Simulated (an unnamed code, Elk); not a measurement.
Do Elk and the unnamed code agree on BeS (F-43m)?

```
CELL_PARAMETERS angstrom
0.00000 2.42500 2.42500
2.42500 0.00000 2.42500
2.42500 2.42500 0.00000
ATOMIC_POSITIONS crystal
Be 0.00000 0.00000 0.00000
S 0.75000 0.75000 0.75000
```

Cell and positions are as listed in the database, not relaxed. Both programs use PBEsol, scalar-relativistic bands, a 8×8×8 mesh for the density and a 16×16×16 mesh for the levels. Elk 11.2.3 with local patches: APW+lo, RKmax 7.5, extra and conduction local orbitals on the fine mesh. The unnamed code: LAPW with a basis error target of 1 meV/atom.

(1) Elk gives a gap of 2.929 eV and a least direct gap of 5.557 eV on the mesh. What does the unnamed code give?

(2) How do the interband spectra along x compare, as means of ε₂ over windows of 3 eV (independent particles; Gaussian lines of σ = 0.15 eV in the unnamed code, Lorentzian lines of half width 0.19 eV in Elk)?

(3) How do the band masses at Γ compare (mₑ, negative for holes; Cartesian directions; Elk from fits to levels on short lines; the unnamed code from band slopes)?

## Answers

(1) 2.926 and 5.555 eV: differences of -3 and -2 meV.

(2) 

```
window (eV)    Elk  unnamed  unnamed/Elk
     3 to 6   1.70    1.14        0.67
     6 to 9  12.36   13.68        1.11
    9 to 12   3.23    3.03        0.94
   12 to 15   1.28    1.22        0.95
   15 to 18   0.56    0.52        0.92
```

Lorentzian tails move some weight between windows, most of all next to a gap or a strong peak.

(3) 

```
   side  direction  branch from the edge     Elk  unnamed
valence        100                     3  -0.329   -0.33
valence        100                     2  -0.552  -0.552
valence        100                     1  -0.552  -0.552
valence        110                     3  -0.216  -0.217
valence        110                     2  -0.551  -0.552
valence        110                     1   -4.33   -4.33
valence        111                     3  -0.194  -0.195
valence        111                     2   -1.32   -1.32
valence        111                     1   -1.32   -1.32
```

Limits of these numbers: semilocal gaps are low, and what follows the gap (onsets, screening, light masses) shifts with it; an audit marked the listed cell as up to 0.3 per cent off later refinements; without spin-orbit coupling, bands that meet at the valence top are not the light and heavy holes of experiment.

Timing, on one thread of Arm Neoverse V2 or Intel Xeon Platinum 8375C (Ice Lake): PBEsol band structure in the unnamed code, 20 s. The hosts were shared, and the unnamed code was a development build.
